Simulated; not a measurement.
Crystal: Gd.

```
CELL_PARAMETERS angstrom
3.63600 0.00000 0.00000
-1.81800 3.14887 0.00000
0.00000 0.00000 5.78260
ATOMIC_POSITIONS crystal
Gd 0.66667 0.33333 0.75000
Gd 0.33333 0.66667 0.25000
```

Base run:

| Item | Value |
| --- | --- |
| Program | unnamed code |
| Functional | r2SCAN |
| Potentials or basis | all-electron LAPW, scalar-relativistic |
| Cutoff | 156 eV (chosen from the basis error) |
| Basis error allowed | 0.001 eV/atom |
| k mesh | 8 × 8 × 5 |
| Occupations | fermi-dirac, width 0.05 eV |
| Spin | collinear spin, ferromagnetic start |
| Starting moments | [7.0, 7.0] μB |

Its results: pressure 0.9 GPa; net moment 15.87 μB per cell; site moments Gd +7.74 μB.

Q: The run is repeated on the same cell with these changes: functional from r2SCAN to PBEsol. What comes out?

A: Pressure -1.8 GPa; net moment 15.21 μB per cell; site moments Gd +7.45 μB.

Caveats: an open f shell can end in a state above the lowest.

Wall-clock times with 2 atoms in the input: PBEsol band structure, 17 s; r2SCAN band structure, 31 s. They ran on 2 threads of Intel Xeon Platinum 8488C (Sapphire Rapids). Each time covers all that its run computed. The hosts were shared, and the program was a development build.
